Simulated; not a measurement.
The system is MnRh.

```
Rh Mn
1.0
     3.04400    0.00000    0.00000
     0.00000    3.04400    0.00000
     0.00000    0.00000    3.04400
Rh Mn
1 1
Direct
  0.50000 0.50000 0.50000
  0.00000 0.00000 0.00000
```

Base run:

```yaml
Program: an electronic-structure code
Functional: PBE
Potentials_or_basis: built-in PAW
Cutoff: "420 eV (not typed: the program's choice for these potentials)"
k_mesh: 7 × 7 × 7
Occupations: fermi-dirac, width 0.05 eV
Spin: collinear spin, ferromagnetic start
Starting_moments: "[0.1434782609, 0.9565217391] μB"
Fixed_moment: 1.1 μB
```

Its results: pressure -14.2 GPa; site moments Rh -0.29; Mn +1.41 μB.

Q: After a change of settings the same cell gave: pressure 34.8 GPa; site moments Rh +1.84; Mn +4.32 μB. Which change was it?
A. fixed moment from 1.1 μB to 3.4 μB; moments at the start from [0.14, 0.96] to [0.44, 2.96]
B. fixed moment from 1.1 μB to 5.8 μB; moments at the start from [0.14, 0.96] to [0.76, 5.04]
C. fixed moment from 1.1 μB to 6.9 μB; moments at the start from [0.14, 0.96] to [0.9, 6.0]
D. fixed moment from 1.1 μB to 2.3 μB; moments at the start from [0.14, 0.96] to [0.3, 2.0]

A: C.

Caveats: the total moment is fixed, so each spin has its own Fermi level; the thresholds are loose for stress; the starting moments weren't kept (some runs); the pressure on the cell as given is tens of GPa (some runs).

Run times: 7 timed runs behind this (PBE single point; inputs of 2 atoms) took 1.4 to 2.1 s of wall time each (median 1.6 s), on 2 threads of Arm Neoverse V1. Launch command: `dft run input.yaml --threads 2 --pin off --max-ram 5632MiB --backend cpu --events-out ev --progress --plain --runs-dir out`. The hosts were shared with other jobs. The program was a development build.
